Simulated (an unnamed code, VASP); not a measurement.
This is a calculation of InGaP2 for the unnamed code.

The input input.yaml:

```yaml
crystal:
  lattice:
    - [2.0273717651, 1.1705036343, 6.6343427726]
    - [-2.0273717651, 1.1705036343, 6.6343427726]
    - [0.0, -2.3410072687, 6.6343427726]
  atoms:
    - { symbol: In, position: [0.499753, 0.499753, 0.499753] }
    - { symbol: Ga, position: [0.999781, 0.999781, 0.999781] }
    - { symbol: P, position: [0.370042, 0.370042, 0.370042] }
    - { symbol: P, position: [0.880425, 0.880425, 0.880425] }
hamiltonian:
  xc: pbe
  pseudopotentials: { kind: paw }
kpoints:
  mp_grid: { grid: [8, 8, 8] }
scf:
  occupations: { method: fermi_dirac, width: 0.05 }
output:
  forces: true
  stress: true
  eigenvalues: true
```

Potentials or basis: unnamed-code PAW.

The run is started by

```sh
$ dft run input.yaml --threads 2 --pin off --max-ram 5120MiB --backend cpu --events-out ev --progress --plain --runs-dir out
```

Question: Set up the same calculation for VASP 6.6.1. Potentials there: VASP PAW PBE potentials, release 64 (In_d, Ga_d, P).

Answer: As run (the cutoff follows the program's own potentials):

Contents of INCAR:

```
SYSTEM = InGaP2
PREC = Accurate ; ENCUT = 520
EDIFF = 1E-7 ; ISMEAR = -1
SIGMA = 0.05 ; LREAL = .FALSE.
LASPH = .TRUE. ; NELM = 60
ALGO = Normal ; ISIF = 2
LWAVE = .FALSE. ; LCHARG = .TRUE.
GGA = PE ; LELF = .TRUE.
LVHAR = .TRUE. ; NBANDS = 26
```

Contents of KPOINTS:

```
Automatic mesh
0
G
  8 8 8
  0 0 0
```

Contents of POSCAR:

```
InGaP2
1.0
    2.0273717651      1.1705036343      6.6343427726
   -2.0273717651      1.1705036343      6.6343427726
    0.0000000000     -2.3410072687      6.6343427726
In Ga P
1 1 2
Direct
    0.4997530000      0.4997530000      0.4997530000
    0.9997810000      0.9997810000      0.9997810000
    0.3700420000      0.3700420000      0.3700420000
    0.8804250000      0.8804250000      0.8804250000
```

Potentials or basis: VASP PAW PBE potentials, release 64 (In_d, Ga_d, P).

Run with:

```bash
$ cat potpaw_PBE.64/In_d/POTCAR potpaw_PBE.64/Ga_d/POTCAR potpaw_PBE.64/P/POTCAR > POTCAR
$ mpirun -np 1 vasp_std > vasp.out
```

Both were run:

|  | VASP | unnamed code | unnamed code less VASP |
| --- | --- | --- | --- |
| gap on the k mesh at the Fermi level (eV) | 0.55 | 0.55 | +0.007 |
| least direct gap on the mesh (eV) | 0.55 | 0.55 | +0.007 |
| pressure (GPa) | 0.1 | 0.1 | +0.03 |
| rms of the force components (eV/Å) | 0.023 | 0.023 | +0.0001 |

Atom by atom the forces differ by 0.002 eV/Å (rms over components).

Caveats: spin-orbit coupling is left out, which moves the levels of the heavy elements. A k mesh can miss the band edges. As with any semilocal functional, this PBE gap is likely too small.

Time and hardware:

|  | unnamed code | VASP |
| --- | --- | --- |
| wall time | 6.4 s | not given |
| run on | 2 threads | 1 core |
| processor | Intel Xeon at 2.7 GHz | AMD EPYC 9R45 (Zen 5) |
| launch command | `dft run input.yaml --threads 2 --pin off --max-ram 5120MiB --backend cpu --events-out ev --progress --plain --runs-dir out` | `mpirun -np 1 vasp_std > vasp.out` |

Each time is that of a single run on a host shared with other jobs, which can slow it. A time includes anything else that the run computed. The unnamed code was a development build. These times show the scale of the cost.
